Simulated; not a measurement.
ScAl₃C₃: a ladder of calculations

Cell of run 1: a structure deposited in the COD, atoms as given.

Space group P6_3/mmc (No. 194); a = 3.3550, c = 16.7760 Å, γ = 120.00°.

| site | Wyckoff | site symmetry | x | y | z |
| --- | --- | --- | --- | --- | --- |
| Sc | 2a | -3m. | 0.0000 | 0.0000 | 0.0000 |
| Al3 | 4f | 3m. | 0.3333 | 0.6667 | 0.1293 |
| Al7 | 2d | -6m2 | 0.3333 | 0.6667 | 0.7500 |
| C9 | 2c | -6m2 | 0.3333 | 0.6667 | 0.2500 |
| C11 | 4f | 3m. | 0.3333 | 0.6667 | 0.5876 |

One atom of each set is listed.

Relaxed positions (PBE, cell held):

Sc (0.0000, 0.0000, 0.0000)
Al3 (0.3333, 0.6667, 0.1290)
Al7 (0.3333, 0.6667, 0.7500)
C9 (0.3333, 0.6667, 0.2500)
C11 (0.3333, 0.6667, 0.5864)

All runs are DFT with the program (plane waves and PAW, scalar-relativistic unless spin–orbit coupling is named, Γ-centred meshes, Fermi–Dirac smearing where given) in this cell.

Run 1: PBE, atoms as given; 420 eV, 11×11×2 k-points, smearing 0.05 eV.
Run 2: PBE, atoms relaxed; 420 eV, 11×11×2 k-points, smearing 0.05 eV.
Run 3: r2SCAN, at the relaxed atoms; 500 eV, 11×11×2 k-points, smearing 0.05 eV.

Q: What does each run give, and what moves the gradients most?

A: 

```tsv
run	Sc V_zz (η)	Al7 V_zz (η)	C9 V_zz (η)	C11 V_zz (η)
1	-0.037 (0.00)	7.40 (0.00)	1.11 (0.00)	0.13 (0.00)
2	0.033 (0.00)	7.43 (0.00)	1.14 (0.00)	0.12 (0.00)
3	-0.11 (0.00)	7.41 (0.00)	1.15 (0.00)	0.14 (0.00)
```

V_zz in 10²¹ V/m²; 4 of the 5 sets of like atoms are followed. Against run 1, the gradient tensors on these sites move by at most 0.07 in run 2 (Sc), 0.07 in run 3 (Sc). Taken one at a time, the functional (r2SCAN with its higher cutoff) moves the tensors on these sites by up to 0.14 (largest principal value of the change, on Sc), the positions of the atoms (as given or relaxed) by 0.07 (Sc).

Semilocal functionals make gaps too small and can close them, so the real compound need not be a metal. With these PAW files V_zz is typically within 2 to 3 % of all-electron values, but misses above 10 % occur on Al. In run 3 the gap is small for the k-mesh or the smearing, and small gradients can still move by 0.1 × 10²¹ V/m² or more. In runs 1, 2 there is no gap above 0.1 eV, so the gradients can move by 10 % or more with the k-mesh.

Cost: 3 timed runs behind this (inputs of 14 atoms) took 19 to 41 s of wall time each, on one thread of Arm Neoverse V2. Launch command: `dft run input.yaml --threads 1 --pin off --max-ram 2560MiB --backend cpu --events-out ev --progress --plain --runs-dir out`. The hosts were shared, and the program was a development build.
